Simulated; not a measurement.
# LaGe3Rh (I4mm): a series of runs

The runs below take LaGe3Rh through relaxation of cell and atoms, with revPBE+D3(BJ), revPBE+D4.

All numbers are computed with an electronic-structure code; they aren't measurements. Logs are shortened: lines on timing, memory, paths and dates and some standing lists are left out, and cuts for length are marked.

**1. The structure**

Symmetry: I4mm, No. 107, tetragonal system. Conventional cell: a = 4.432 Å, b = 4.432 Å, c = 10.101 Å, α = 90.00°, β = 90.00°, γ = 90.00°. La (site symmetry 4mm) is surrounded by 12 Ge at 3.23 to 3.46 Å and 5 Rh at 3.43 to 3.53 Å. Rh (site symmetry 4mm) has 5 Ge at 2.41 to 2.45 Å as nearest neighbours. Around Ge (site symmetry 4mm) lie 1 Rh at 2.41 Å and 4 Ge at 2.73 Å. Ge (site symmetry 2mm) is surrounded by 2 Rh at 2.45 Å and 2 Ge at 2.73 Å.

The cell is a database's computed one.

**2. Relaxation of cell and atoms, revPBE+D3(BJ)**

input.yaml reads:

```yaml
crystal:
  lattice:
    - [-2.2160949951, 2.2160949951, 5.0506525313]
    - [2.2160949951, -2.2160949951, 5.0506525313]
    - [2.2160949951, 2.2160949951, -5.0506525313]
  atoms:
    - { symbol: La, position: [0.57868442, 0.57868442, 0.0] }
    - { symbol: Rh, position: [0.23887923, 0.23887923, 0.0] }
    - { symbol: Ge, position: [0.00037862, 0.00037862, 0.0] }
    - { symbol: Ge, position: [0.84192515, 0.34192515, 0.5] }
    - { symbol: Ge, position: [0.34192515, 0.84192515, 0.5] }
hamiltonian:
  xc: revpbe
  pseudopotentials: { kind: paw }
  dispersion: d3bj
kpoints:
  mp_grid: { grid: [9, 9, 9] }
scf:
  occupations: { method: fermi_dirac, width: 0.05 }
output:
  forces: true
  stress: true
relax:
  f_tol: 0.01
  max_steps: 40
  cell: { stress_tol: 0.05 }
```

Potentials or basis: built-in PAW.

Command:

```console
dft run input.yaml --threads 2 --pin off --max-ram 5632MiB --backend cpu --events-out ev --progress --plain --runs-dir out
```

The log of the run:

```text
Warning: RAYON_NUM_THREADS=2 ignored (pool sized by the plan → 2); use --threads N
Engine: dft, x86_64-unknown-linux-gnu
Pseudopotentials: kind: paw
Pseudopotential: La, paw, valence charge 11, recommended cutoff 420 eV (normal), La.paw
Pseudopotential: Rh, paw, valence charge 17, recommended cutoff 420 eV (normal), Rh.paw
Pseudopotential: Ge, paw, valence charge 14, recommended cutoff 420 eV (normal), Ge.paw
Functional definition: revPBE
  parameter kappa = 1.245
  parameter beta = 0.06672455060314922
  exchange = pbe_x(kappa = kappa, mu = beta*pi^2/3)
  correlation = pbe_c(beta = beta)
Crystal: 5 atoms, lattice volume = 99.217 Å³
Basis set: ecut = 420 eV, 1961 PW (Γ), exchange–correlation on 80×80×80 points (8 copies of the dense FFT grid, shifted against one another)
Bands: 42, of which v1, the nominal top of the filled ones, is band 35 counted from 1 (34 counted from 0)
Symmetry: 8 space group operations
Space group: I4mm (ITA 107), of the structure as read, at distance tolerance 4.6e-5 Å
k-points: 75 of 729 (time reversal used)
Non-local potential: La, projectors of the file, l = 0: 3, l = 1: 2, l = 2: 2, l = 3: 3
Non-local potential: Rh, projectors of the file, l = 0: 3, l = 1: 2, l = 2: 2, l = 3: 1
Non-local potential: Ge, projectors of the file, l = 0: 2, l = 1: 2, l = 2: 3, l = 3: 1
PAW form: soft (Blöchl's): semilocal exchange-correlation on the pseudo side does not see the compensation charge
PAW frozen core: La, regenerated for the run's functional, and the local potential with it (the file was generated under x = pbe(κ = 0.804, μ = 0.2195149727645171), c = pbe(β = 0.06672455060314922))
PAW frozen core: Rh, regenerated for the run's functional, and the local potential with it (the file was generated under x = pbe(κ = 0.804, μ = 0.2195149727645171), c = pbe(β = 0.06672455060314922))
PAW frozen core: Ge, regenerated for the run's functional, and the local potential with it (the file was generated under x = pbe(κ = 0.804, μ = 0.2195149727645171), c = pbe(β = 0.06672455060314922))
PAW one-centre angular grid: La, 590 points (default); XC on 64 Gauss nodes
PAW one-centre angular grid: Rh, 590 points (default); XC on 64 Gauss nodes
PAW one-centre angular grid: Ge, 590 points (default); XC on 64 Gauss nodes
Initial density: superposition of atomic densities (neutral atoms: chi_scale 0, normalization atom), corrected by the library's trained network
Initial wavefunctions: pseudopotential atomic-orbital guess
Functional: x = revpbe(κ = 1.245, μ = 0.2195149727645171), c = pbe(β = 0.06672455060314922)
SCF iter   1: F=—  HF=-25570.048488 eV  |F-HF|=—  |Δ(HF+E_count)|=         —  Δρ=3.57e-3  dr2=1.11e-2  ethr=1.77e-3  ⟨swp⟩=5.7  Hψ=10435  notcnv=0
preconditioner: auto → Kerker (q_TF=auto, 2.574 Å⁻¹)  [metal: Δε(μ)=0.088 eV  Ē_g=17.232 eV  σ=0.050 eV  W_gap=0.38  n_scr=32 (ndim 8)  ℏωp=28.9 eV  f_vac=0.000  D(μ)=1.52/eV (n_scr^D=10)]
SCF iter   2: F=—  HF=-25570.049619 eV  |F-HF|=—  |Δ(HF+E_count)|=   1.13e-3  Δρ=2.02e-3  dr2=4.12e-3  ethr=1.58e-5  ⟨swp⟩=2.0  Hψ=6266  notcnv=0  defer=4
SCF iter   3: F=—  HF=-25570.049958 eV  |F-HF|=—  |Δ(HF+E_count)|=   3.39e-4  Δρ=1.02e-3  dr2=1.41e-3  ethr=5.89e-6  ⟨swp⟩=2.0  Hψ=3896  notcnv=0  defer=7
SCF iter   4: F=—  HF=-25570.049936 eV  |F-HF|=—  |Δ(HF+E_count)|=   2.18e-5  Δρ=1.98e-4  dr2=7.22e-5  ethr=2.02e-6  ⟨swp⟩=2.0  Hψ=3995  notcnv=0  defer=7
SCF iter   5: F=—  HF=-25570.049927 eV  |F-HF|=—  |Δ(HF+E_count)|=   9.24e-6  Δρ=1.36e-4  dr2=2.07e-5  ethr=1.03e-7  ⟨swp⟩=2.0  Hψ=5606  notcnv=0  defer=5
SCF iter   6: F=—  HF=-25570.049926 eV  |F-HF|=—  |Δ(HF+E_count)|=   5.65e-7  Δρ=5.22e-5  dr2=4.43e-6  ethr=2.95e-8  ⟨swp⟩=2.0  Hψ=5413  notcnv=0  defer=5
SCF iter   7: F=—  HF=-25570.049926 eV  |F-HF|=—  |Δ(HF+E_count)|=   2.67e-7  Δρ=1.55e-5  dr2=4.44e-7  ethr=6.32e-9  ⟨swp⟩=2.2  Hψ=5135  notcnv=0  defer=4
SCF iter   8: F=-25570.049926 eV  HF=-25570.049926 eV  |F-HF|=2.49e-8  |Δ(HF+E_count)|=   3.11e-8  Δρ=4.72e-6  dr2=2.90e-8  ethr=1.43e-10  ⟨swp⟩=4.9  Hψ=12201  notcnv=0
SCF 1 converged in 8 iterations: F = -25570.049926 eV  dr2 = 2.90e-8
relax step   1: F+E_penalty+E_count = -25570.04992574 eV  Δ(F+E_penalty+E_count) = +0.000e0 eV  max|allowed force component| = 9.637e-2 eV/Å  Δτ_max = 0.0000 Å  P = -3.018 GPa  Ω = 99.217 Å³  (8 SCF iters, dr2 threshold 1.00e-7 eV, accepted)
Crystal: 5 atoms, lattice volume = 94.915 Å³
Basis set: ecut = 420 eV, 1857 PW (Γ), exchange–correlation on 80×80×80 points (8 copies of the dense FFT grid, shifted against one another)
Initial density: handed on by an earlier stage of this run
Initial wavefunctions: those handed on with the density
iter 1 solved again at ethr=9.91e-5 eV; its pass at ethr=3.10e-3 eV (dr2=6.94e-2 eV) is discarded
SCF iter   1: F=—  HF=-25570.088747 eV  |F-HF|=—  |Δ(HF+E_count)|=         —  Δρ=6.33e-3  dr2=7.06e-2  ethr=9.91e-5  ⟨swp⟩=2.0  Hψ=15612  notcnv=0
preconditioner: auto → Kerker (q_TF=auto, 2.593 Å⁻¹)  [metal: Δε(μ)=0.005 eV  Ē_g=17.329 eV  σ=0.050 eV  W_gap=0.03  n_scr=32 (ndim 8)  ℏωp=29.5 eV  f_vac=0.000  D(μ)=1.54/eV (n_scr^D=10)]
SCF iter   2: F=—  HF=-25570.079920 eV  |F-HF|=—  |Δ(HF+E_count)|=   8.83e-3  Δρ=3.16e-3  dr2=1.21e-2  ethr=9.91e-5  ⟨swp⟩=2.3  Hψ=4384  notcnv=0
SCF iter   3: F=—  HF=-25570.078656 eV  |F-HF|=—  |Δ(HF+E_count)|=   1.26e-3  Δρ=1.54e-3  dr2=4.18e-3  ethr=1.73e-5  ⟨swp⟩=2.0  Hψ=4551  notcnv=0
SCF iter   4: F=—  HF=-25570.077720 eV  |F-HF|=—  |Δ(HF+E_count)|=   9.36e-4  Δρ=3.56e-4  dr2=3.44e-4  ethr=5.97e-6  ⟨swp⟩=2.0  Hψ=5445  notcnv=0
SCF iter   5: F=—  HF=-25570.077658 eV  |F-HF|=—  |Δ(HF+E_count)|=   6.16e-5  Δρ=1.49e-4  dr2=2.54e-5  ethr=4.91e-7  ⟨swp⟩=2.0  Hψ=5506  notcnv=0
SCF iter   6: F=—  HF=-25570.077644 eV  |F-HF|=—  |Δ(HF+E_count)|=   1.41e-5  Δρ=8.17e-5  dr2=6.09e-6  ethr=3.62e-8  ⟨swp⟩=2.0  Hψ=5451  notcnv=0
SCF iter   7: F=-25570.077644 eV  HF=-25570.077644 eV  |F-HF|=7.02e-8  |Δ(HF+E_count)|=   4.89e-8  Δρ=2.02e-5  dr2=4.21e-7  ethr=7.14e-10  ⟨swp⟩=4.5  Hψ=13317  notcnv=0
SCF 2 converged in 7 iterations: F = -25570.077644 eV  dr2 = 4.21e-7
relax step   2: F+E_penalty+E_count = -25570.07764413 eV  Δ(F+E_penalty+E_count) = -2.772e-2 eV  max|allowed force component| = 4.455e-2 eV/Å  Δτ_max = 0.0295 Å  P = +1.440 GPa  Ω = 94.915 Å³  energy of the carried Pulay correction = +1.156e-3 eV  (7 SCF iters, dr2 threshold 5.00e-7 eV, accepted)
Crystal: 5 atoms, lattice volume = 96.243 Å³
Basis set: ecut = 420 eV, 1921 PW (Γ), exchange–correlation on 80×80×80 points (8 copies of the dense FFT grid, shifted against one another)
iter 1 solved again at ethr=1.04e-5 eV; its pass at ethr=3.10e-3 eV (dr2=7.29e-3 eV) is discarded
SCF iter   1: F=—  HF=-25570.084287 eV  |F-HF|=—  |Δ(HF+E_count)|=         —  Δρ=1.99e-3  dr2=7.53e-3  ethr=1.04e-5  ⟨swp⟩=1.4  Hψ=14977  notcnv=0
preconditioner: auto → Kerker (q_TF=auto, 2.587 Å⁻¹)  [metal: Δε(μ)=0.057 eV  Ē_g=17.385 eV  σ=0.050 eV  W_gap=0.26  n_scr=32 (ndim 8)  ℏωp=29.3 eV  f_vac=0.000  D(μ)=1.54/eV (n_scr^D=10)]
SCF iter   2: F=—  HF=-25570.083375 eV  |F-HF|=—  |Δ(HF+E_count)|=   9.12e-4  Δρ=9.96e-4  dr2=1.13e-3  ethr=1.04e-5  ⟨swp⟩=2.0  Hψ=4245  notcnv=0
[... 12 lines left out ...]
SCF iter   3: F=—  HF=-25570.083239 eV  |F-HF|=—  |Δ(HF+E_count)|=   5.27e-7  Δρ=3.51e-5  dr2=1.67e-6  ethr=7.22e-9  ⟨swp⟩=2.0  Hψ=3736  notcnv=0
SCF iter   4: F=—  HF=-25570.083239 eV  |F-HF|=—  |Δ(HF+E_count)|=   2.93e-7  Δρ=8.62e-6  dr2=1.68e-7  ethr=2.39e-9  ⟨swp⟩=2.4  Hψ=4988  notcnv=0
SCF iter   5: F=-25570.083239 eV  HF=-25570.083239 eV  |F-HF|=2.39e-8  |Δ(HF+E_count)|=   2.79e-8  Δρ=3.40e-6  dr2=1.74e-8  ethr=6.04e-11  ⟨swp⟩=5.0  Hψ=11695  notcnv=0
SCF 4 converged in 5 iterations: F = -25570.083239 eV  dr2 = 1.74e-8
relax step   4: F+E_penalty+E_count = -25570.08323863 eV  Δ(F+E_penalty+E_count) = -5.884e-5 eV  max|allowed force component| = 1.014e-2 eV/Å  Δτ_max = 0.0008 Å  P = +0.003 GPa  Ω = 96.166 Å³  energy of the carried Pulay correction = +8.149e-4 eV  (5 SCF iters, dr2 threshold 4.23e-8 eV, accepted)
Crystal: 5 atoms, lattice volume = 96.160 Å³
iter 1 solved again at ethr=5.72e-9 eV; its pass at ethr=3.10e-3 eV (dr2=4.00e-6 eV) is discarded
SCF iter   1: F=—  HF=-25570.083239 eV  |F-HF|=—  |Δ(HF+E_count)|=         —  Δρ=5.02e-5  dr2=4.00e-6  ethr=5.72e-9  ⟨swp⟩=2.0  Hψ=12345  notcnv=0
preconditioner: auto → Kerker (q_TF=auto, 2.588 Å⁻¹)  [metal: Δε(μ)=0.056 eV  Ē_g=17.363 eV  σ=0.050 eV  W_gap=0.25  n_scr=32 (ndim 8)  ℏωp=29.3 eV  f_vac=0.000  D(μ)=1.54/eV (n_scr^D=10)]
SCF iter   2: F=—  HF=-25570.083245 eV  |F-HF|=—  |Δ(HF+E_count)|=   6.08e-6  Δρ=2.88e-5  dr2=1.75e-6  ethr=5.72e-9  ⟨swp⟩=1.0  Hψ=3150  notcnv=0
SCF iter   3: F=—  HF=-25570.083245 eV  |F-HF|=—  |Δ(HF+E_count)|=   3.98e-7  Δρ=1.93e-5  dr2=7.08e-7  ethr=2.50e-9  ⟨swp⟩=2.0  Hψ=4209  notcnv=0
SCF iter   4: F=—  HF=-25570.083245 eV  |F-HF|=—  |Δ(HF+E_count)|=   1.06e-7  Δρ=6.43e-6  dr2=5.24e-8  ethr=1.01e-9  ⟨swp⟩=2.0  Hψ=3819  notcnv=0
SCF iter   5: F=-25570.083245 eV  HF=-25570.083245 eV  |F-HF|=3.17e-9  |Δ(HF+E_count)|=   8.58e-9  Δρ=2.56e-6  dr2=5.13e-9  ethr=9.18e-12  ⟨swp⟩=3.9  Hψ=14467  notcnv=0
SCF 5 converged in 5 iterations: F = -25570.083245 eV  dr2 = 5.13e-9
relax step   5: F+E_penalty+E_count = -25570.08324466 eV  Δ(F+E_penalty+E_count) = -6.028e-6 eV  max|allowed force component| = 2.539e-3 eV/Å  Δτ_max = 0.0006 Å  P = +0.005 GPa  Ω = 96.160 Å³  energy of the carried Pulay correction = +8.164e-4 eV  (5 SCF iters, dr2 threshold 6.43e-9 eV, accepted)
Initial wavefunctions: pseudopotential atomic-orbital guess (no wavefunctions were taken with the density)
iter 1 solved again at ethr=1.79e-7 eV; its pass at ethr=3.10e-3 eV (dr2=1.25e-4 eV) is discarded
SCF iter   1: F=—  HF=-25570.082402 eV  |F-HF|=—  |Δ(HF+E_count)|=         —  Δρ=5.01e-5  dr2=4.55e-7  ethr=1.79e-7  ⟨swp⟩=3.7  Hψ=19607  notcnv=0
SCF iter   2: F=—  HF=-25570.082413 eV  |F-HF|=—  |Δ(HF+E_count)|=   1.04e-5  Δρ=2.74e-5  dr2=1.99e-7  ethr=6.50e-10  ⟨swp⟩=2.3  Hψ=5798  notcnv=0
SCF iter   3: F=—  HF=-25570.082413 eV  |F-HF|=—  |Δ(HF+E_count)|=   1.15e-7  Δρ=9.26e-6  dr2=2.93e-8  ethr=2.85e-10  ⟨swp⟩=2.0  Hψ=5772  notcnv=0
SCF iter   4: F=—  HF=-25570.082413 eV  |F-HF|=—  |Δ(HF+E_count)|=   8.01e-9  Δρ=2.17e-6  dr2=4.25e-9  ethr=4.19e-11  ⟨swp⟩=2.0  Hψ=5773  notcnv=0
SCF iter   5: F=—  HF=-25570.082413 eV  |F-HF|=—  |Δ(HF+E_count)|=  8.29e-10  Δρ=8.82e-7  dr2=8.28e-10  ethr=6.07e-12  ⟨swp⟩=2.0  Hψ=5390  notcnv=0
SCF iter   6: F=—  HF=-25570.082413 eV  |F-HF|=—  |Δ(HF+E_count)|=  3.27e-11  Δρ=2.10e-7  dr2=7.59e-11  ethr=1.18e-12  ⟨swp⟩=2.0  Hψ=5529  notcnv=0
SCF iter   7: F=-25570.082413 eV  HF=-25570.082413 eV  |F-HF|=3.64e-12  |Δ(HF+E_count)|=  3.64e-12  Δρ=5.12e-8  dr2=5.72e-12  ethr=1.00e-12  ⟨swp⟩=4.6  Hψ=11388  notcnv=0
SCF 6 converged in 7 iterations: F = -25570.082413 eV  dr2 = 5.72e-12
relax step   6: F+E_penalty+E_count = -25570.08241275 eV  Δ(F+E_penalty+E_count) = +8.319e-4 eV  max|allowed force component| = 2.529e-3 eV/Å  Δτ_max = 0.0000 Å  P = +0.008 GPa  Ω = 96.160 Å³  stress off target by 1.17e-2 GPa  SCF on the basis re-selected at this cell (its energy is not comparable with the rows above)  (7 SCF iters)
basis re-selected at this cell: Δ(F+E_penalty+E_count) = +8.319e-4 eV, ΔP = +0.003 GPa vs the last step (what re-selecting the basis moved, of the pressure what is left beyond the Pulay correction that the steps carried, after the strain that the cell walked since its last selection, with what the two solves' SCF thresholds leave and, on support functions, any second-order correction that the steps lacked; it is no measure of the basis error at this ecutwfc). This SCF's stress stands 1.17e-2 GPa from its target on what of the cell is left free (relax.cell.stress_tol is 5.00e-2 GPa) and its largest allowed force component is 2.53e-3 eV/Å (relax.f_tol is 1.00e-2 eV/Å): within both
SCF converged after 7 iterations
Free energy (F): -25570.082413 eV
Harris-Foulkes:  -25570.082413 eV  (|F-HF|=3.64e-12)
Internal energy: -25570.069302 eV  (E = F + TS)
E sigma→0 (E₀):  -25570.075858 eV
Entropy (-TS):   -0.013110 eV (-2.622 meV/atom)
Fermi energy:    14.311884 eV
--- Per-component energies (eV) ---
  E_band       = -440.202851
  E_kinetic    = 1106.355585
  E_local      = -9403.611222  (includes V_loc(G=0)·N_el)
  E_nonlocal   = 1702.823493
  E_hartree    = 4023.205241
  E_xc         = -592.493200
  E_vxc        = -625.220424  (∫ρ·V_xc dr)
  E_paw        = -15085.717660  (= ΣΔE_a)
  E_vpaw       = -1266.962633  (= ΣTr[D̂ρ^β])
  E_aug_tail   = 0.001775  (compensation charges beyond the density's cutoff)
  E_ewald      = -7316.021320
  E_disp       = -4.105667  (pairwise vdW)
  E_core_change = -0.506327  (= ΣΔE_core)
  E_smearing   = -0.013110  (= −TS)
  E_closure    = 0.000000  (closes the sum)
  Σ components = -25570.082413   (vs F -25570.082413, Δ=0.00e0)
--- Forces (eV/Å), atoms counted from 1 ---
  atom   1  La     0.00000000    -0.00000000     0.00037232
  atom   2  Rh     0.00000000     0.00000000    -0.00252840
  atom   3  Ge    -0.00000000     0.00000000     0.00076518
  atom   4  Ge    -0.00000000    -0.00000000     0.00069644
  atom   5  Ge     0.00000000    -0.00000000     0.00069644
  max |Σ_I F_I| component: 1.98e-6 eV/Å
--- Stress (GPa, compression-positive) ---
        0.011730      -0.000000      -0.000000
       -0.000000       0.011730       0.000000
       -0.000000      -0.000000       0.002014
  P = ⅓ Tr σ = 0.0085 GPa (0.085 kbar)
--- Relaxed structure (5 steps of the walk, 5 accepted, 1 SCFs on fresh bases) ---
  F+E_penalty+E_count = -25570.08241275 eV   max|allowed force component| = 2.529e-3 eV/Å   (the final SCF, on the basis selected at the relaxed cell)
  cell:  # Å, volume = 96.1603 Å³
    - [-2.1906131520875776, 2.1906131520875776, 5.009613644836457]
    - [2.1906131520875776, -2.1906131520875776, 5.009613644836457]
    - [2.1906131520875776, 2.1906131520875776, -5.009613644836457]
  atoms:
    - { symbol: La, position: [0.5811139310648816, 0.5811139310648816, -2.322148979429392e-18] }
    - { symbol: Rh, position: [0.23686637368158142, 0.23686637368158142, -2.276316378002307e-18] }
    - { symbol: Ge, position: [-0.0014997513499856543, -0.0014997513499856552, -8.2297295543714e-19] }
    - { symbol: Ge, position: [0.8426560083017611, 0.34265600830176113, 0.49999999999999994] }
    - { symbol: Ge, position: [0.34265600830176113, 0.8426560083017611, 0.49999999999999994] }
```

It took 42 s on 2 threads of Intel Xeon 6975P-C (Granite Rapids), shared host; peak memory 0.63 GiB.

Results:

* Free energy: -25570.0824 eV
* Relaxed volume: 19.23 Å³/atom
* Relaxed cell: a = 5.890 Å, b = 5.890 Å, c = 5.890 Å, α = 136.33°, β = 136.33°, γ = 63.47°
* Space group after relaxing (to 0.05 Å): I4mm (No. 107)
* Energy gained by relaxing: 6.5 meV/atom
* Ionic steps: 6
* Pressure after relaxing: 0.0 GPa

Forces on the atoms (eV/Å):
```
La   0.000  0.000  0.000
Rh   0.000  0.000 -0.003
Ge   0.000  0.000  0.001
Ge   0.000  0.000  0.001
Ge   0.000  0.000  0.001
```

Step by step:
```
step  energy change (eV)  largest force (eV/Å)  volume (Å³)
   1              0.0000                0.0964        99.22
   2             -0.0277                0.0447        94.91
   3             -0.0333                0.0201        96.24
   4             -0.0333                0.0102        96.17
   5             -0.0333                0.0025        96.16
   6             -0.0325                0.0025        96.16
```

Final structure:
```yaml
crystal:
  lattice:
    - [-2.19061, 2.19061, 5.00961]
    - [2.19061, -2.19061, 5.00961]
    - [2.19061, 2.19061, -5.00961]
  atoms:
    - { symbol: La, position: [0.58111, 0.58111, 0.00000] }
    - { symbol: Rh, position: [0.23687, 0.23687, 0.00000] }
    - { symbol: Ge, position: [0.99850, 0.99850, 0.00000] }
    - { symbol: Ge, position: [0.84266, 0.34266, 0.50000] }
    - { symbol: Ge, position: [0.34266, 0.84266, 0.50000] }
```

Caveat: the plane-wave basis is chosen anew once the cell has moved, so the energies of steps on either side of that aren't comparable; the PAW data sets come from PBE, with cores solved anew for the run's functional, which leaves a small shift of forces and pressure.

**3. Relaxation of cell and atoms, revPBE+D4**

Edit input.yaml of step 2 so:

```diff
@@ -14,3 +14,3 @@
   pseudopotentials: { kind: paw }
-  dispersion: d3bj
+  dispersion: d4
 kpoints:
```

Potentials or basis: built-in PAW.

Command:

```console
dft run input.yaml --threads 2 --pin off --max-ram 5632MiB --backend cpu --events-out ev --progress --plain --runs-dir out
```

The log of the run:

```text
Warning: RAYON_NUM_THREADS=2 ignored (pool sized by the plan → 2); use --threads N
[... 10 set-up lines as earlier in the session ...]
Crystal: 5 atoms, lattice volume = 99.217 Å³
Basis set: ecut = 420 eV, 1961 PW (Γ), exchange–correlation on 80×80×80 points (8 copies of the dense FFT grid, shifted against one another)
Bands: 42, of which v1, the nominal top of the filled ones, is band 35 counted from 1 (34 counted from 0)
[... 2 set-up lines as earlier in the session ...]
k-points: 75 of 729 (time reversal used)
[... 2 set-up lines as earlier in the session ...]
[... 102 lines left out ...]
  E_smearing   = -0.013168  (= −TS)
  E_closure    = 0.000000  (closes the sum)
  Σ components = -25569.466257   (vs F -25569.466257, Δ=0.00e0)
--- Forces (eV/Å), atoms counted from 1 ---
  atom   1  La     0.00000000     0.00000000    -0.00196239
  atom   2  Rh    -0.00000000    -0.00000000    -0.00089109
  atom   3  Ge    -0.00000000    -0.00000000     0.00257511
  atom   4  Ge    -0.00000000    -0.00000000     0.00014245
  atom   5  Ge     0.00000000    -0.00000000     0.00014245
  max |Σ_I F_I| component: 6.54e-6 eV/Å
--- Stress (GPa, compression-positive) ---
        0.003109      -0.000000      -0.000000
       -0.000000       0.003109      -0.000000
       -0.000000      -0.000000      -0.035876
  P = ⅓ Tr σ = -0.0099 GPa (-0.099 kbar)
--- Relaxed structure (5 steps of the walk, 5 accepted, 1 SCFs on fresh bases) ---
  F+E_penalty+E_count = -25569.46625656 eV   max|allowed force component| = 2.574e-3 eV/Å   (the final SCF, on the basis selected at the relaxed cell)
  cell:  # Å, volume = 97.3158 Å³
    - [-2.199329415947164, 2.199329415947164, 5.029706576452297]
    - [2.199329415947164, -2.199329415947164, 5.029706576452297]
    - [2.199329415947164, 2.199329415947164, -5.029706576452297]
  atoms:
    - { symbol: La, position: [0.5807953113806149, 0.5807953113806149, -9.801816129426467e-19] }
    - { symbol: Rh, position: [0.23712253737796746, 0.23712253737796746, -1.5596568122001208e-18] }
    - { symbol: Ge, position: [-0.0011247037334485282, -0.0011247037334485288, -6.619632678631106e-19] }
    - { symbol: Ge, position: [0.8424997124874332, 0.34249971248743316, 0.5] }
    - { symbol: Ge, position: [0.34249971248743316, 0.8424997124874332, 0.5] }
```

It took 41 s on 2 threads of Intel Xeon 6975P-C (Granite Rapids), shared host; peak memory 0.62 GiB.

Results:

```yaml
Free_energy: -25569.4663 eV
Relaxed_volume: 19.46 Å³/atom
Relaxed_cell: a = 5.914 Å, b = 5.914 Å, c = 5.914 Å, α = 136.33°, β = 136.33°, γ = 63.46°
Space_group_after_relaxing_to_0.05_Å: I4mm (No. 107)
Energy_gained_by_relaxing: 2.7 meV/atom
Ionic_steps: 6
Pressure_after_relaxing: 0.0 GPa
```

Forces in eV/Å, atoms in the order of the input:
```
La   0.000  0.000 -0.002
Rh   0.000  0.000 -0.001
Ge   0.000  0.000  0.003
Ge   0.000  0.000  0.000
Ge   0.000  0.000  0.000
```

Step by step:
```csv
step,energy change (eV),largest force (eV/Å),volume (Å³)
1,0.0000,0.1038,99.22
2,-0.0120,0.0287,96.53
3,-0.0140,0.0213,97.33
4,-0.0140,0.0102,97.31
5,-0.0140,0.0027,97.32
6,-0.0135,0.0026,97.32
```

Final structure:
```yaml
crystal:
  lattice:
    - [-2.19933, 2.19933, 5.02971]
    - [2.19933, -2.19933, 5.02971]
    - [2.19933, 2.19933, -5.02971]
  atoms:
    - { symbol: La, position: [0.58080, 0.58080, 0.00000] }
    - { symbol: Rh, position: [0.23712, 0.23712, 0.00000] }
    - { symbol: Ge, position: [0.99888, 0.99888, 0.00000] }
    - { symbol: Ge, position: [0.84250, 0.34250, 0.50000] }
    - { symbol: Ge, position: [0.34250, 0.84250, 0.50000] }
```

Caveat: the plane-wave basis is chosen anew once the cell has moved, so the energies of steps on either side of that aren't comparable; the PAW data sets come from PBE, with cores solved anew for the run's functional, which leaves a small shift of forces and pressure. Spin-orbit coupling is left out, which matters for the levels of La.
